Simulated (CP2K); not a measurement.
Crystal: CoO.

```
Co O
1.0
     3.16379    0.00000    0.00000
     1.54099    2.76314    0.00000
     1.54099    0.90503    2.61072
Co O
1 1
Direct
  0.99898 0.99898 0.99898
  0.75102 0.75102 0.75102
```

Measurements of this composition are mostly on another form, of space group No. 225.

Base run:

```yaml
Program: CP2K 2026.2
Functional: LDA
Potentials_or_basis: POTENTIAL_UZH Co GTH-PBE-q17, O GTH-PBE-q6; TZVP-MOLOPT-PBE-GTH basis
Density_cutoff: 17007 eV
k_mesh: 10 × 10 × 10
Occupations: fermi-dirac, width 0.05 eV
Spin: collinear spin, ferromagnetic start
Starting_moments: "[2.0, 0.0] μB"
```

Its results: pressure -11.2 GPa; site moments Co +2.53; O +0.37 μB; largest force 0.239 eV/Å.

Question: The run is repeated on the same cell with these changes: functional from LDA to vdW-DF-cx. What comes out?

Answer: Pressure -3.9 GPa; site moments Co +2.53; O +0.35 μB; largest force 0.309 eV/Å.

Caveats: the potentials were made for another functional, which shifts forces and pressure; the basis of atomic orbitals isn't converged, which shifts pressures, moduli and gaps; a cell with one magnetic atom can't hold antiferromagnetic order, which such compounds often take.

Of two timed runs behind this (inputs of 2 atoms), the shorter needed 4 min of wall time and the longer 5.9 min, on one thread of Arm Neoverse V1. Launch command: `OMP_NUM_THREADS=1 cp2k.psmp -i coo_charges.inp -o coo_charges.out`. The hosts were shared with other jobs, which can slow a run.
